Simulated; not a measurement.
## Compressing TaCo: a fit and a missing row

TaCo, Pm-3m, a = 3.071 Å. The structure is a Materials Project entry; whether it is the stable form wasn't checked. The program: r2SCAN, PAW, 500 eV, Γ-centred 14×14×14 mesh on 2 atoms, Gaussian smearing 0.10 eV; collinear spin, largest moment 1.7 μB. Symmetry fixes shape and atoms, so the cell is only scaled; pressure is positive in compression.

```
V (Å³/atom) P (GPa)
     13.617        ?
     14.051     7.14
     14.486     0.00
     14.920    -6.16
     15.355   -11.42
```

Problem. Take V0 = 14.486 Å³/atom, fit the third-order Birch–Murnaghan form to the other rows, and predict the missing pressure.

Solution. With the Eulerian strain f = ½[(V0/V)^(2/3) − 1] and y = P/[3f(1 + 2f)^(5/2)], the form is the line y = B0 + 1.5 B0 (B0′ − 4) f. Rows (f, y): 0.01027, 220.3; -0.00974, 221.4; -0.01905, 220.2. Means f = -0.006173, y = 220.63; Σ(Δf)² = 0.0004489, ΣΔfΔy = -0.002636; the slope is their ratio. y = 220.6 − 5.871 f GPa, so B0 = 220.6 GPa and B0′ = 4 + 2 × (-5.871)/(3 × 220.6) = 3.98. At V = 13.617, f = 0.02105, y = 220.48 and P = 15.44 GPa. The run gave 15.42 GPa, so the fit is 0.02 GPa too high, within the rms miss on the fitted rows (0.02 GPa). The form still works here, 33 % of the fitted range beyond its end.

The state reached may not be the lowest one. Spin–orbit coupling is left out, which can shift energies with elements as heavy as these.

Wall times with 2 atoms in the input, where recorded: r2SCAN single point (4 runs), 27 to 28 s each; r2SCAN cell relaxation, 88 s. They ran on one thread (processor not recorded). The times give a sense of scale, and aren't a controlled comparison. The program was a development build.
